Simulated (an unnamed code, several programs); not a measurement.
An 8-atom cell of KCNO (Ima2) from a materials database, relaxed with r2SCAN in the unnamed code (plane waves, PAW): the symmetry is Ima2 (No. 46, orthorhombic); a = 6.934 Å, b = 6.030 Å, c = 6.095 Å in the conventional setting, 15.93 Å³ an atom. K has 4 O at 2.90–2.94 Å and 4 N at 2.90–2.91 Å; C has 1 N at 1.19 Å and 1 O at 1.22 Å; N has 1 C at 1.19 Å and 4 K at 2.90–2.91 Å; O has 1 C at 1.22 Å and 4 K at 2.90–2.94 Å. The cell was then scaled with its shape and fractional coordinates held, which makes it stiffer than a relaxed compression. The values are computed, spin-unpolarised, and not measurements.

```tsv
V (Å³/atom)	E (meV/atom)
14.972	18.37
15.450	4.38
15.928	0.00
16.884	14.97
```

Task: Pass a cubic E = c₀ + c₁u + c₂u² + c₃u³, with u = V − 15.808 Å³, through these points.

Result: c₀ = 0.27, c₁ = -4.462, c₂ = 18.940, c₃ = -1.9457 (meV and Å³).

Task: Where is the minimum, and what bulk modulus follows?

Result: dE/du = 0 at u = +0.120, so V₀ = 15.93 Å³. B = V₀ d²E/dV² = 15.93 × (2c₂ + 6c₃u) = 15.93 × 36.480 = 581 meV/Å³, and 1 meV/Å³ is 0.16022 GPa: 93 GPa. A third-order Birch-Murnaghan fit to all five points gives 15.93 Å³ and 92 GPa.

Task: Predict the energy and the pressure at the withheld volume, 16.406 Å³.

Result: With u = +0.598: E ≈ 3.96 meV and P = −dE/dV ≈ -2.58 GPa. The run gives 3.91 meV and, from its stress, -2.57 GPa.

Timing: 5 of the runs behind this (r2SCAN single point; inputs of 8 atoms) took 8.9 to 9.8 s of wall time each (median 9.3 s), on 2 threads of Intel Xeon 6975P-C (Granite Rapids). Launch command: `dft run input.yaml --threads 2 --pin off --max-ram 3686MiB --backend cpu --events-out ev --progress --plain --runs-dir out`. The hosts were shared with other jobs. The unnamed code was a development build.
